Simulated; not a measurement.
**In2O3 (R-3c): the gap up the ladder of methods**

Wanted: a ladder of band gaps for In2O3 (R-3c), from density functionals to G0W0.

Method: density functionals, hybrids and G0W0, plane waves, PAW.

**Experimental background.**

- Gap 3.08 eV: optical gap from linear extrapolation of the absorption edge; UV-visible absorption, Tauc-type extrapolation; powder (hydrothermally grown microspheres, annealed at 400 C) (“Fabrication and performance enhancement of an In2O3/BiVO4 heterojunction for N-butanol gas sensing applications”, 2024, pmc:11650617).

Report form: the programs' logs are mostly left out.

In doubt: masses and optical values from hybrid runs of this build are listed as unsure (steps 10, 11), which bears on the screening that GW takes from such a start.

**1. Starting point**

It takes space group R-3c (No. 167, trigonal). Conventional cell: a = 5.487 Å, b = 5.487 Å, c = 14.510 Å, α = 90.00°, β = 90.00°, γ = 120.00°. Nearest to In lie 6 O at 2.12 to 2.26 Å. O has 4 In at 2.12 to 2.26 Å nearest. Farther neighbours and most contacts between anions are not listed.

The cell and positions come from the Crystallography Open Database and are kept as given unless a step says otherwise. This is not the form that In2O3 usually takes at ambient conditions. The default PAW set here is soft_2. Its files were made with PBE.

**2. LDA on the 6×6×6 mesh**

This step: DFT, LDA, plane waves, PAW.

input.yaml

```yaml
crystal:
  lattice:
    - [2.7435, 1.5839604635, 4.8366666667]
    - [-2.7435, 1.5839604635, 4.8366666667]
    - [0.0, -3.167920927, 4.8366666667]
  atoms:
    - { symbol: In, position: [0.35731, 0.35731, 0.35731] }
    - { symbol: In, position: [0.14269, 0.14269, 0.14269] }
    - { symbol: In, position: [0.64269, 0.64269, 0.64269] }
    - { symbol: In, position: [0.85731, 0.85731, 0.85731] }
    - { symbol: O, position: [0.548, 0.952, 0.25] }
    - { symbol: O, position: [0.25, 0.548, 0.952] }
    - { symbol: O, position: [0.952, 0.25, 0.548] }
    - { symbol: O, position: [0.452, 0.048, 0.75] }
    - { symbol: O, position: [0.75, 0.452, 0.048] }
    - { symbol: O, position: [0.048, 0.75, 0.452] }
kpoints:
  mp_grid: { grid: [6, 6, 6] }
  band_path:
    path:
      - [0.0, 0.0, 0.0]
      - [0.5, 0.5, 0.5]
      - [0.7618334884, 0.2381665116, 0.5]
      - [0.5, -0.2381665116, 0.2381665116]
      - [0.5, 0.0, 0.0]
      - [0.3690832558, -0.3690832558, 0.0]
      - [0.6309167442, 0.0, 0.3690832558]
      - [0.5, 0.0, 0.5]
      - [0.3, 0.0, 0.0]
    npoints: 1
hamiltonian:
  xc: lda
scf:
  occupations: { method: fixed }
  n_extra_bands: 7
output:
  forces: true
  stress: true
  eigenvalues: true
  write_density: true
  write_potential: true
  elf: true
  volumetric_format: npy
```

Launch:

```
dft run input.yaml --threads 3 --pin off --max-ram 64512MiB --backend cuda --events-out ev --progress --plain --runs-dir out --devices 1 --max-vram 24GiB  # rebuilt from the run's record
```

Run time: 10 s. Hardware: 1 × NVIDIA H100 80GB HBM3 (shared by 3 runs) with 3 threads of AMD EPYC 7R13 (Zen 3), shared host; peak memory 1 GiB; 8.5 s of CPU time.

Numbers from this step:

- pressure: -3.199 GPa
- gap: 1.176 eV
- valence top at: k = (0.300, 0.000, 0.000)
- conduction bottom at: Γ
- least direct gap: 1.224 eV

Over mesh and listed points the gap is 1.176 eV, from k = (0.300, 0.000, 0.000) to k = Γ. The least direct gap found is 1.224 eV, at k = Γ. On the 6×6×6 mesh alone the same run gives 1.177 eV, so that mesh misses an edge of LDA: 1.177 − 1.176 = +0.001 eV.

**3. PBE on the 6×6×6 mesh**

Levels along a band path and on the mesh show where this functional puts the band edges.

This step: DFT, PBE, plane waves, PAW.

input.yaml, the sections that differ from step 2:

```yaml
kpoints:
  mp_grid: { grid: [6, 6, 6] }
  band_path:
    path:
      - [[0.0, 0.0, 0.0], [0.5, 0.5, 0.5], [0.7618334884137, 0.2381665115863, 0.5]]
      - [[0.5000000000022, -0.2381665115892, 0.238166511587], [0.5000000000006, -2.001341993931e-12, 1.429628359453e-12], [0.0, 0.0, 0.0], [0.3690832557957, -0.3690832557957, 0.0]]
      - [[0.630916744208, -1.470000903168e-12, 0.3690832557935], [0.500000000002, -5.716709031365e-13, 0.4999999999986], [0.0, 0.0, 0.0]]
    npoints: 10
hamiltonian:
  xc: pbe
scf:
  occupations: { method: fermi_dirac, width: 0.02 }
  n_extra_bands: 7
# crystal, output: as in step 2
```

It took 6.2 s on 1 × NVIDIA H100 80GB HBM3 (shared by 3 runs) with 3 threads; peak memory 1.1 GiB.

Numbers from this step:

```
pressure             : 8.447 GPa
filled bands         : 44
gap                  : 1.301 eV
valence top at       : k = (0.300, 0.000, 0.000)
conduction bottom at : Γ
least direct gap     : 1.344 eV
```

Over mesh and path the gap is 1.301 eV, from k = (0.300, 0.000, 0.000) to k = Γ. The least direct gap found is 1.344 eV, at k = Γ. On the 6×6×6 mesh alone the same run gives 1.303 eV, so that mesh misses an edge of PBE: 1.303 − 1.301 = +0.002 eV. The pressure in this cell is 8 GPa; the cell is kept. PBE against LDA: 1.301 − 1.176 = +0.125 eV, with the same mesh, files and cutoff, and both edges at the same k points.

**4. PBE+SOC on the 6×6×6 mesh**

This run has two-component orbitals with spin-orbit coupling.

This step: DFT, PBE with spin-orbit coupling, plane waves, PAW.

input.yaml, the sections that differ from step 3:

```yaml
kpoints:
  mp_grid: { grid: [6, 6, 6] }
  band_path:
    path:
      - [0.0, 0.0, 0.0]
      - [0.5, 0.5, 0.5]
      - [0.7618334884, 0.2381665116, 0.5]
      - [0.5, -0.2381665116, 0.2381665116]
      - [0.5, 0.0, 0.0]
      - [0.3690832558, -0.3690832558, 0.0]
      - [0.6309167442, 0.0, 0.3690832558]
      - [0.5, 0.0, 0.5]
      - [0.3, 0.0, 0.0]
    npoints: 1
scf:
  occupations: { method: fixed }
  n_extra_bands: 14
magnetization:
  noncollinear: true
  spin_orbit: true
output:
  forces: true
  stress: true
  eigenvalues: true
# crystal, hamiltonian: as in step 3
```

It took 5.1 s on 1 × NVIDIA H100 80GB HBM3 (shared by 3 runs) with 3 threads; peak memory 1.1 GiB.

Numbers from this step:

```
pressure             : 8.393 GPa
gap                  : 1.303 eV
valence top at       : k = (0.300, 0.000, 0.000)
conduction bottom at : Γ
least direct gap     : 1.335 eV
```

Over mesh and listed points the gap is 1.303 eV, from k = (0.300, 0.000, 0.000) to k = Γ. The least direct gap found is 1.335 eV, at k = Γ. On the 6×6×6 mesh alone the same run gives 1.305 eV, so that mesh misses an edge of PBE+SOC: 1.305 − 1.303 = +0.002 eV. The pressure in this cell is 8 GPa; the cell is kept. PBE+SOC against PBE: 1.303 − 1.301 = +0.002 eV, with the same mesh, set of files (read in its fully relativistic form for the spin-orbit run) and cutoff, and both edges at the same k points. The spin-orbit run sees mesh and listed points alone, so its gap is an upper bound: the coupling can move an edge off these points, and the change over the zone, its sign included where it is small, is not known.

**5. r2SCAN on the 6×6×6 mesh**

r2SCAN is a meta-GGA: it depends on the kinetic-energy density as well as on the density and its gradient.

This step: DFT, r2SCAN, plane waves, PAW.

input.yaml, as its differences from that of step 4:

```diff
@@ -31,9 +31,6 @@
 hamiltonian:
-  xc: pbe
+  xc: r2scan
 scf:
   occupations: { method: fixed }
-  n_extra_bands: 14
-magnetization:
-  noncollinear: true
-  spin_orbit: true
+  n_extra_bands: 7
 output:
@@ -42 +39,5 @@
   eigenvalues: true
+  write_density: true
+  write_potential: true
+  elf: true
+  volumetric_format: npy
```

Run time: 3.9 s. Hardware: 1 × NVIDIA H100 80GB HBM3 (shared by 3 runs) with 3 threads; peak memory 1.3 GiB.

Numbers from this step:

```yaml
pressure: 2.063 GPa
gap: 1.884 eV
valence_top_at: k = (0.300, 0.000, 0.000)
conduction_bottom_at: Γ
least_direct_gap: 1.912 eV
```

Over mesh and listed points the gap is 1.884 eV, from k = (0.300, 0.000, 0.000) to k = Γ. The least direct gap found is 1.912 eV, at k = Γ. On the 6×6×6 mesh alone the same run gives 1.885 eV, so that mesh misses an edge of r2SCAN: 1.885 − 1.884 = +0.001 eV. r2SCAN against PBE: 1.884 − 1.301 = +0.583 eV. The runs also differ in plane-wave cutoff (420 eV and 500 eV), so how much of this comes from the functional alone is not known.

**6. HSE06 on the 4×4×4 mesh**

HSE06 mixes in a quarter of exact exchange at short range.

This step: DFT, HSE06, plane waves, PAW.

input.yaml, as its differences from that of step 5:

```diff
@@ -17,3 +17,3 @@
 kpoints:
-  mp_grid: { grid: [6, 6, 6] }
+  mp_grid: { grid: [4, 4, 4] }
   band_path:
@@ -31,3 +31,3 @@
 hamiltonian:
-  xc: r2scan
+  xc: hse06
 scf:
```

Wall time 51 s (1 × NVIDIA H100 80GB HBM3 (shared by 3 runs) with 3 threads); peak memory 2.5 GiB.

Numbers from this step:

```yaml
gap: 2.824 eV
valence_top_at: Γ
conduction_bottom_at: Γ
least_direct_gap: 2.824 eV
exact_exchange_fraction: 0.25
```

Over mesh and listed points the gap is 2.824 eV, direct, at k = Γ. HSE06 against PBE: 2.824 − 1.301 = +1.523 eV. The runs also differ in mesh (6×6×6 and 4×4×4), and the valence top lies at another k point, so how much of this comes from the functional alone is not known. The program's warnings for this run: stress exchange threshold loose; stress scf threshold loose.

**7. PBE0 on the 4×4×4 mesh**

PBE0 mixes in a quarter of exact exchange at all distances.

This step: DFT, PBE0, plane waves, PAW.

input.yaml, as its differences from that of step 6:

```diff
@@ -31,3 +31,3 @@
 hamiltonian:
-  xc: hse06
+  xc: pbe0
 scf:
@@ -39,5 +39 @@
   eigenvalues: true
-  write_density: true
-  write_potential: true
-  elf: true
-  volumetric_format: npy
```

It took 45 s on 1 × NVIDIA H100 80GB HBM3 (shared by 3 runs) with 3 threads; peak memory 2.5 GiB.

Numbers from this step:

```yaml
gap: 3.517 eV
valence_top_at: Γ
conduction_bottom_at: Γ
least_direct_gap: 3.517 eV
exact_exchange_fraction: 0.25
```

Over mesh and listed points the gap is 3.517 eV, direct, at k = Γ. PBE0 against HSE06: 3.517 − 2.824 = +0.693 eV, with the same mesh, files and cutoff, and both edges at the same k points. The program's warnings for this run: stress exchange threshold loose; stress scf threshold loose.

**8. DDH-PBE0 on the 4×4×4 mesh**

The input asks for a share of exact exchange of one over the crystal's ε∞, which the program works out first.

This step: DFT, dielectric-dependent PBE0 (fraction 1/eps_inf of PBE), plane waves, PAW.

input.yaml, as its differences from that of step 7:

```diff
@@ -16,2 +16,3 @@
     - { symbol: O, position: [0.048, 0.75, 0.452] }
+  host: atoms
 kpoints:
@@ -31,3 +32,6 @@
 hamiltonian:
-  xc: pbe0
+  xc:
+    exchange: pbe
+    correlation: pbe
+    exx: { coeff: inverse_dielectric }
 scf:
```

Elapsed: 72 s, on 1 × NVIDIA H100 80GB HBM3 (shared by 3 runs) with 3 threads; peak memory 2.7 GiB.

This step gave:

| Item | Value |
| --- | --- |
| gap | 3.078 eV |
| valence top at | k = (0.300, 0.000, 0.000) |
| conduction bottom at | Γ |
| least direct gap | 3.079 eV |
| exact-exchange fraction | 0.2020 |

Over mesh and listed points the gap is 3.078 eV, from k = (0.300, 0.000, 0.000) to k = Γ, and equal within 1 meV to the least direct gap at k = Γ. DDH-PBE0 against PBE0: 3.078 − 3.517 = −0.439 eV. Mesh, set of files and cutoff are the same, but the valence top lies at another k point, so this need not be the shift of one pair of states. The program's warnings for this run: stress exchange threshold loose; stress scf threshold loose.

**9. G0W0@PBE, 4×4×4 mesh, 526 empty bands, screening to 150 eV**

G0W0 replaces the xc potential by a self-energy built once from the orbitals of the start. Levels are corrected in the window of bands that the input names, at points of the mesh.

This step: G0W0 on PBE, plane waves, PAW.

input.yaml

```yaml
crystal:
  lattice:
    - [2.7435, 1.5839604635, 4.8366666667]
    - [-2.7435, 1.5839604635, 4.8366666667]
    - [0.0, -3.167920927, 4.8366666667]
  atoms:
    - { symbol: In, position: [0.35731, 0.35731, 0.35731] }
    - { symbol: In, position: [0.14269, 0.14269, 0.14269] }
    - { symbol: In, position: [0.64269, 0.64269, 0.64269] }
    - { symbol: In, position: [0.85731, 0.85731, 0.85731] }
    - { symbol: O, position: [0.548, 0.952, 0.25] }
    - { symbol: O, position: [0.25, 0.548, 0.952] }
    - { symbol: O, position: [0.952, 0.25, 0.548] }
    - { symbol: O, position: [0.452, 0.048, 0.75] }
    - { symbol: O, position: [0.75, 0.452, 0.048] }
    - { symbol: O, position: [0.048, 0.75, 0.452] }
kpoints:
  mp_grid: { grid: [4, 4, 4] }
hamiltonian:
  xc: pbe
scf:
  occupations: { method: fixed }
gw:
  n_empty_bands: 526
  ecut_chi: 150.0
  qp_bands: [v3, c3]
  qp_kpoints: band_edges
  screening: { model: contour_deformation }
```

Run time: 31 s. Hardware: 1 × NVIDIA H100 80GB HBM3 (shared by 3 runs) with 3 threads; peak memory 2.3 GiB.

This step gave:

```
bands summed                                    : 570
RPA ε∞ on this mesh (eigenvalues)               : 4.924, 5.070, 5.070
plane waves in the screening matrix             : 543
G0W0 gap over the corrected points              : 2.386 eV
k of the valence top                            : 0, 0, 0.25
k of the conduction bottom                      : 0, 0, 0
starting gap on the mesh                        : 1.309 eV
Z at the valence top                            : 0.7372
Z at the conduction bottom                      : 0.8165
least direct G0W0 gap over the corrected points : 2.424 eV
```

Over all 13 irreducible mesh points the G0W0 gap is 2.386 eV, from k = (0.000, 0.000, 0.250) to k = Γ. The PBE gap of this run on the mesh is 1.309 eV. The two states that bound the G0W0 gap lie that far apart at the start, so the correction of the gap is 2.386 − 1.309 = +1.077 eV.

**10. G0W0@HSE06, 4×4×4 mesh, 526 empty bands, screening to 150 eV**

This step: G0W0 on HSE06, plane waves, PAW.

input.yaml, as its differences from that of step 9:

```diff
@@ -19,3 +19,3 @@
 hamiltonian:
-  xc: pbe
+  xc: hse06
 scf:
```

Wall time 80 s (1 × NVIDIA H100 80GB HBM3 (shared by 3 runs) with 3 threads); peak memory 2.7 GiB.

Numbers from this step:

| Quantity | Value |
| --- | --- |
| bands summed | 570 |
| RPA ε∞ on this mesh (eigenvalues) | 3.564, 3.728, 3.728 |
| plane waves in the screening matrix | 543 |
| G0W0 gap over the corrected points | 3.241 eV |
| k of the valence top | 0, 0, 0.25 |
| k of the conduction bottom | 0, 0, 0 |
| starting gap on the mesh | 2.824 eV |
| Z at the valence top | 0.7821 |
| Z at the conduction bottom | 0.8507 |
| least direct G0W0 gap over the corrected points | 3.251 eV |

Over all 13 irreducible mesh points the G0W0 gap is 3.241 eV, from k = (0.000, 0.000, 0.250) to k = Γ. The HSE06 gap of this run on the mesh is 2.824 eV. Other states bound it: the two that bound the G0W0 gap lie 2.841 eV apart in HSE06, so state for state the correction is 3.241 − 2.841 = +0.400 eV, while gap against gap it is 3.241 − 2.824 = +0.417 eV. G0W0@HSE06 against G0W0@PBE with 570 bands: 3.241 − 2.386 = +0.855 eV, with the same mesh, files and cutoffs, and both edges at the same k points.

**11. G0W0@PBE0, 4×4×4 mesh, 526 empty bands, screening to 150 eV**

This step: G0W0 on PBE0, plane waves, PAW.

input.yaml, as its differences from that of step 10:

```diff
@@ -19,3 +19,3 @@
 hamiltonian:
-  xc: hse06
+  xc: pbe0
 scf:
```

The job ended after 74 s (1 × NVIDIA H100 80GB HBM3 (shared by 3 runs) with 3 threads; peak memory 2.7 GiB; 1.9 min of CPU time).

This step gave:

| Item | Value |
| --- | --- |
| bands summed | 570 |
| RPA ε∞ on this mesh (eigenvalues) | 3.365, 3.517, 3.517 |
| plane waves in the screening matrix | 543 |
| G0W0 gap over the corrected points | 3.448 eV |
| k of the valence top | 0, 0, 0.25 |
| k of the conduction bottom | 0, 0, 0 |
| starting gap on the mesh | 3.517 eV |
| Z at the valence top | 0.7940 |
| Z at the conduction bottom | 0.8593 |
| least direct G0W0 gap over the corrected points | 3.453 eV |

Over all 13 irreducible mesh points the G0W0 gap is 3.448 eV, from k = (0.000, 0.000, 0.250) to k = Γ. The PBE0 gap of this run on the mesh is 3.517 eV. Other states bound it: the two that bound the G0W0 gap lie 3.534 eV apart in PBE0, so state for state the correction is 3.448 − 3.534 = −0.086 eV, while gap against gap it is 3.448 − 3.517 = −0.069 eV. G0W0@PBE0 against G0W0@HSE06 with 570 bands: 3.448 − 3.241 = +0.207 eV, with the same mesh, files and cutoffs, and both edges at the same k points.

(Continued in part 2 of 2.)

[Paths, hosts, dates, memory and timing lines, banners, echoed tables and standing remarks are left out of the program output.]

[Logs are printed without paths, hosts, clocks, repeated set-up lines and the standing remarks that a program may print on its own settings, such as how far it seeks lower states.]

[Runs of the session that timed out or met a known fault of the program may be left out.]

[Cells called generated may have been cut or substituted from an entry of the Crystallography Open Database or the Materials Project.]

[Hosts, paths, dates, database ids (printed as entryN), source tags and the programs' standing remarks are cut or masked in the printed files.]

[Where an RPA ε∞ is given, it is that of the G0W0 mesh and is not shown converged in it. Names of k-points follow the symmetry that the program found, which can be lower than the space group named. Band edges on a path are those of the sampled points; other points can move an edge, and change direct to indirect where valleys lie close.]

[Hybrid gaps are those of their k-mesh and are not shown converged in it.]
